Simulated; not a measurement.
**How much does the functional matter for the cell of LaSi2Ir2?**

The starting cell is an entry of the Crystallography Open Database (1984):

```
La Si Ir
1.0
    -2.04700    2.04700    5.12400
     2.04700   -2.04700    5.12400
     2.04700    2.04700   -5.12400
La Si Ir
1 2 2
Cartesian
  0.0000 0.0000 0.0000
  0.0000 0.0000 3.8225
  0.0000 0.0000 6.4255
  0.0000 2.0470 2.5620
  2.0470 0.0000 2.5620
```

Atoms and cell were relaxed at zero pressure with plane-wave PAW DFT (one set of PAW datasets, made under PBE, for all functionals; 420 eV, r2SCAN 500 eV; 8×8×8 Γ-centred mesh, fermi-dirac occupations of width 0.100 eV; no spin polarisation, no spin-orbit coupling, no dispersion correction), keeping the symmetry (I4/mmm, No. 139).

Problem. How do the functionals compare with each other and with the entry?

Solution. The relaxed conventional cells:

```
functional  a (Å)   c (Å)  volume (Å³/atom)  formation energy (eV/atom)
       LDA  4.076  10.197             16.94                      -1.071
    PBEsol  4.098  10.263             17.23                      -1.069
       PBE  4.139  10.376             17.78                      -1.034
    r2SCAN  4.126  10.369             17.65                      -1.121
 the entry  4.094  10.248             17.18                           –
```

LDA gives the smallest volume and PBE the largest, 5.0 % more, the usual order, since LDA overbinds and PBE's gradient terms loosen the lattice. Against the entry's volume: LDA -1.4 %, PBEsol +0.3 %, PBE +3.5 %, r2SCAN +2.8 %; PBEsol comes nearest. The formation energies span 0.09 eV an atom, lowest under r2SCAN.

Caveats: each relaxation keeps the start's symmetry, so a distorted cell may lie lower; computed cells are at 0 K with fixed nuclei, while the entry holds thermal expansion, often some tenths of a per cent in volume and more in soft crystals; no spin-orbit coupling, which moves formation energies of heavy elements; formation energies are at zero smearing against the elements' usual phases under the same functional, gases as free molecules, uncorrected.

Run times: 5 timed runs behind this (inputs of 5 atoms) took 27 to 60 s of wall time each (median 33 s), on 2 threads of Arm Neoverse V2. Launch command: `dft run input.yaml --threads 2 --pin off --max-ram 5632MiB --backend cpu --events-out ev --progress --plain --runs-dir out`. The hosts were shared, and the program was a development build.
